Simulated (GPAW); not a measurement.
Runs of GPAW 26.7.0 on GaAs. It takes space group P6_3mc (No. 186, hexagonal). The conventional cell has a = 3.994 Å, b = 3.994 Å, c = 6.586 Å, α = 90.00°, β = 90.00°, γ = 120.00°. As (site symmetry 3m) has 4 Ga at 2.45 to 2.46 Å as nearest neighbours. Ga (site symmetry 3m) has 4 As at 2.45 to 2.46 Å as nearest neighbours. Measurements of this composition are mostly on another form, of space group No. 216.

```csv
task,level,spin,k mesh,cutoff (eV),smearing,ranks,maxiter,band path,band points,spin axis theta (degrees),other keys,mesh quality,gap on the mesh (eV),largest force (eV/Å)
single point,PBE0,off,3 × 3 × 2,450,fermi-dirac 0.05 eV,4,60,-,-,-,-,coarse,2.12,0.04
band structure,optPBE-vdW,"SOC, no magnetisation",6 × 6 × 3,600,fermi-dirac 0.05 eV,-,150,"GMKGALHA,LM,KH",100,0,-,not flagged,(a),0.04
hybrid scf,r2SCAN50,off,4 × 4 × 2,450,fermi-dirac 0.001 eV,-,40,-,-,-,-,coarse,(b),-
single point,HSE06,off,3 × 3 × 2,450,fermi-dirac 0.05 eV,4,60,-,-,-,-,coarse,1.36,0.05
one-shot levels on a semilocal density,r2SCAN,off,5 × 5 × 3,450,fermi-dirac 0.05 eV,-,60,-,-,-,"several, not listed",coarse,1.02,-
```

Alike in all rows: potentials or basis GPAW PAW data sets (gpaw-data 1.2.1), pw; cell as given.

Problem. Fill in the values left out.

Solution. (a) 0.42; (b) 3.64.

Caveats: some runs use coarse meshes; the PAW data sets were made with another functional, which shifts forces and pressure a little; exact exchange converges slowly with the k mesh, and this mesh is small (some runs); spin-orbit coupling was added after a scalar SCF, so levels and gaps hold it while energy, forces, pressure and moments don't (some runs); this program's spin-orbit splittings come out too wide for heavy elements (some runs); the scaled meta-GGA exchange is a class typed in the script (some runs); energy and the plain gap are those of the semilocal run (some runs); the hybrids' values are one shot on its orbitals and mesh (some runs).

A k mesh can miss the band edges, and rows without SOC leave out spin-orbit coupling on As, Ga.

Run times: 5 timed runs behind this (inputs of 4 atoms) took 97 s to 26 min of wall time each (median 2.1 min), on 1 to 4 threads or MPI ranks of Arm Neoverse V1 or Arm Neoverse V2. Among them: optPBE-vdW band structure, 97 s on one thread; HSE06 single point, 1.9 min on 4 MPI ranks; PBE0 single point, 2.1 min on 4 MPI ranks. This isn't a like-for-like benchmark. The hosts were shared with other jobs.
